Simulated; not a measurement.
Crystal: MnGe.

```
CELL_PARAMETERS angstrom
4.72500 0.00000 0.00000
0.00000 4.72500 0.00000
0.00000 0.00000 4.72500
ATOMIC_POSITIONS crystal
Ge 0.15764 0.15764 0.15764
Ge 0.65764 0.34236 0.84236
Ge 0.84236 0.65764 0.34236
Ge 0.34236 0.84236 0.65764
Mn 0.86289 0.86289 0.86289
Mn 0.36289 0.63711 0.13711
Mn 0.13711 0.36289 0.63711
Mn 0.63711 0.13711 0.36289
```

The cell is a database's computed one.

Base run:

- Program: an electronic-structure code
- Functional: PBEsol
- Potentials or basis: built-in PAW
- Cutoff: 420 eV
- Density cutoff: 1680 eV
- k mesh: 6 × 6 × 6
- Occupations: fermi-dirac, width 0.05 eV
- Spin: collinear spin, ferromagnetic start
- Starting moments: [0.0, 0.0, 0.0, 0.0, 4.0, 4.0, 4.0, 4.0] μB

Its results: band gap on the k mesh none (metal or under the smearing width); pressure -4.3 GPa; net moment 7.70 μB per cell; site moments Ge -0.09; Mn +2.00 μB; largest force 0.071 eV/Å.

Question: The run is repeated on the same cell with these changes: functional from PBEsol to LDA. What comes out?

Answer: Band gap on the k mesh none (metal or under the smearing width); pressure -10.3 GPa; net moment 7.22 μB per cell; site moments Ge -0.07; Mn +1.85 μB; largest force 0.163 eV/Å.

LDA binds more tightly than PBEsol, so the same cell stands under less pressure.

Caveats: the PAW data sets come from PBE, with cores solved anew for the run's functional, which leaves a small shift of forces and pressure.

Not every run made on this cell is shown here.

Wall-clock times with 8 atoms in the input: PBEsol band structure, 37 s on 4 threads of Intel Xeon Platinum 8488C (Sapphire Rapids); LDA band structure, 67 s on 4 threads of Intel Xeon at 2.5 GHz (Skylake/Cascade Lake). Launch command: `dft run input.yaml --threads 4 --pin off --max-ram 11264MiB --backend cpu --events-out ev --progress --plain --runs-dir out`. This isn't a like-for-like benchmark. The hosts were shared, so the times are rough. The program was a development build.
